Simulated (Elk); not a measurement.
**SnSb: Fourier components of the all-electron density**

```
CELL_PARAMETERS angstrom
0.00000 3.45923 3.45923
3.45923 0.00000 3.45923
3.45923 3.45923 0.00000
ATOMIC_POSITIONS crystal
Sn 0.00000 0.00000 0.00000
Sb 0.25000 0.25000 0.25000
```

Atoms are numbered in the order listed.

The cell is the one relaxed in the Materials Project (mp-16365), not relaxed further here; entries there can be hypothetical.

No spin–orbit coupling, which matters for the heavy atoms here.

Theory: Elk 11.2.3 with local patches, DFT, PBE, all-electron APW+lo, Dirac cores, scalar-relativistic bands.

Settings: a Γ-centred 7×7×7 k mesh, Fermi–Dirac smearing of 0.0544 eV, R·Kmax = 8 on the mean sphere radius, lmax = 10, no spin polarisation; no run of a second program bears this one out, and levels, gaps and moments can depend on Elk's basis and start.

|F| is in electrons for the cell listed above (2 atoms), for atoms at rest (no thermal factor, no anomalous dispersion); h k l refer to that cell's reciprocal vectors, one member of each set of equal d and |F|.

```json
{"h k l": "1 1 1", "count": "8", "d (Å)": "3.9944", "sin θ/λ (1/Å)": "0.125", "F modulus (e)": "64.13"}
{"h k l": "0 1 1", "count": "6", "d (Å)": "3.4592", "sin θ/λ (1/Å)": "0.145", "F modulus (e)": "0.79"}
{"h k l": "1 2 1", "count": "12", "d (Å)": "2.4460", "sin θ/λ (1/Å)": "0.204", "F modulus (e)": "80.67"}
{"h k l": "0 1 2", "count": "24", "d (Å)": "2.0860", "sin θ/λ (1/Å)": "0.240", "F modulus (e)": "?"}
{"h k l": "2 0 0", "count": "8", "d (Å)": "1.9972", "sin θ/λ (1/Å)": "0.250", "F modulus (e)": "?"}
{"h k l": "2 2 0", "count": "6", "d (Å)": "1.7296", "sin θ/λ (1/Å)": "0.289", "F modulus (e)": "71.26"}
{"h k l": "3 1 1", "count": "24", "d (Å)": "1.5872", "sin θ/λ (1/Å)": "0.315", "F modulus (e)": "48.63"}
{"h k l": "1 -1 -2", "count": "24", "d (Å)": "1.5470", "sin θ/λ (1/Å)": "0.323", "F modulus (e)": "?"}
{"h k l": "2 3 3", "count": "24", "d (Å)": "1.4122", "sin θ/λ (1/Å)": "0.354", "F modulus (e)": "64.93"}
{"h k l": "3 1 3", "count": "24", "d (Å)": "1.3315", "sin θ/λ (1/Å)": "0.376", "F modulus (e)": "44.49"}
{"h k l": "0 0 3", "count": "8", "d (Å)": "1.3315", "sin θ/λ (1/Å)": "0.376", "F modulus (e)": "44.51"}
{"h k l": "0 2 -2", "count": "12", "d (Å)": "1.2230", "sin θ/λ (1/Å)": "0.409", "F modulus (e)": "60.01"}
```

(1) Fill in the row 0 1 2.

(2) Fill in the row 2 0 0.

(3) Fill in the row 1 -1 -2.

(4) What is F(000)?

## Answers

(1) |F| = 54.10 e.

(2) |F| = 0.67 e.

(3) |F| = 0.69 e.

(4) The number of electrons in the cell, 101.

The Elk run behind this (2 atoms in its input) took 54 s (wall time) on one thread (processor not recorded).
